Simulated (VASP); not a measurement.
The system is CsAu.

```
Au Cs
1.0
     4.25800    0.00000    0.00000
     0.00000    4.25800    0.00000
     0.00000    0.00000    4.25800
Au Cs
1 1
Cartesian
  0.0000 0.0000 0.0000
  2.1290 2.1290 2.1290
```

- Program: VASP 6.6.1
- Task: relaxation of cell and atoms
- Functional: HSE06
- Potentials or basis: VASP PAW PBE potentials, release 64 (Au, Cs_sv)
- Cutoff: 600 eV
- k mesh: 4 × 4 × 4
- Occupations: gaussian, width 0.02 eV
- Spin: no spin polarisation

At the start: pressure 1.1 GPa; volume 38.60 Å³/atom.

Q: Where does the relaxation end?

A: Over 4 steps the energy falls by 12.2 meV/atom and the volume is 42.41 Å³/atom (+9.9 %); space group Pm-3m (No. 221, to 0.05 Å).

Step by step:
| step | energy change (eV) | largest force (eV/Å) | pressure (GPa) | volume (Å³) |
| --- | --- | --- | --- | --- |
| 1 | 0.0000 | 0.0000 | 1.15 | 77.20 |
| 2 | -0.0170 | 0.0000 | 0.61 | 80.33 |
| 3 | -0.0231 | 0.0000 | -0.21 | 86.51 |
| 4 | -0.0244 | 0.0000 | -0.03 | 84.81 |

Final structure:
```
Au Cs
1.0
     4.39359    0.00000    0.00000
     0.00000    4.39359    0.00000
     0.00000    0.00000    4.39359
Au Cs
1 1
Direct
  0.00000 0.00000 0.00000
  0.50000 0.50000 0.50000
```

Caveat: the PAW data sets were made with another functional, which shifts forces and pressure a little.

Time and hardware: the HSE06 cell relaxation behind this (2 atoms in its input) took 5.1 min on 4 MPI ranks of Intel Xeon Platinum 8488C (Sapphire Rapids). The command was `mpirun -np 4 vasp_std > vasp.out`. The host was shared with other jobs, which can slow a run.
